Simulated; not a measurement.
## NbP$_{2}$: how the plane-wave cutoff moves the results

The calculation used DFT PBEsol, scalar-relativistic, plane waves, PAW.

```
Nb P
1.0
     4.40107   -1.62561    0.00555
     4.40291    1.63055   -0.03225
    -3.66733   -0.07784    6.63144
Nb P
2 4
Direct
  0.81330 0.83945 0.78375
  0.19668 0.14227 0.21302
  0.60010 0.60542 0.89413
  0.39002 0.42011 0.08932
  0.17155 0.13572 0.54861
  0.72570 0.97039 0.45971
```

```
Γ-centred k-mesh               : 10×10×4
occupation rule                : Gaussian smearing, 0.1 eV
spin treatment                 : unpolarised
valence charge of the PAW sets : Nb 13, P 5
```

The atoms stay fixed while the plane-wave cutoff is varied. ΔE is the energy extrapolated to zero smearing, less that of the reference run (600 eV). The cell was strained and its atoms displaced at random, so that forces don't vanish. Pressure is positive in compression and holds a correction for the finite cutoff (Pulay stress).

Times are rough; the reference took 90 s on 1 thread of Intel(R) Xeon(R) Platinum 8259CL CPU @ 2.50GHz (Skylake/Cascade Lake), with other jobs on the host, peak memory 0.97 GiB.

| cutoff (eV) | ΔE (meV/atom) | P (GPa) | largest change of a force component (eV/Å) | plane waves at Γ | wall time (s) |
| --- | --- | --- | --- | --- | --- |
| 200 | 1203 | 7.43 | 0.313 | 625 | 21 |
| 250 | 247 | 8.20 | 0.053 | 841 | 30 |
| 300 | ? | ? | ? | ? | ? |
| 350 | ? | ? | ? | ? | ? |
| 420 | 0.57 | 7.67 | 0.001 | 1855 | 65 |
| 600 | 0.00 | 7.66 | 0.000 | 3183 | 90 |

(1) Fill in the withheld rows.

Answers

(1) The withheld rows:

```csv
cutoff (eV),ΔE (meV/atom),P (GPa),largest change of a force component (eV/Å),plane waves at Γ,wall time (s)
300,41.1,7.81,0.014,1139,36
350,5.84,7.68,0.005,1399,41
```